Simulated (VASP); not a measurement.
HgS:

```
Hg S
1.0
     0.00000    2.92585    2.92585
     2.92585    0.00000    2.92585
     2.92585    2.92585    0.00000
Hg S
1 1
Cartesian
  0.0000 0.0000 0.0000
  4.3888 4.3888 4.3888
```

Measurements of this composition are mostly on another form, of space group No. 152.

Base run:

```yaml
Program: VASP 6.6.1
Functional: MS2
Potentials_or_basis: VASP PAW PBE potentials, release 64 (Hg, S)
Cutoff: 520 eV
k_mesh: 8 × 8 × 8
Occupations: fermi-dirac, width 0.05 eV
Spin: no spin polarisation
```

Its results: pressure 2.5 GPa.

**Question.** The run is repeated on the same cell with these changes: functional from MS2 to revTPSS; further incar settings from ALGO = Normal; EDIFF = 1e-06; NBANDS = 16 to ALGO = Normal; EDIFF = 1e-07. What comes out?

**Answer.** Pressure 3.6 GPa.

Caveats: the PAW data sets were made with another functional, which shifts forces and pressure a little.

Wall time of the runs with 2 atoms in the input: MS2 band structure, 1.8 min; revTPSS band structure, 1.8 min. They ran on one MPI rank of Intel Xeon Platinum 8488C (Sapphire Rapids). This isn't a like-for-like benchmark. The hosts were shared, so the times are rough.
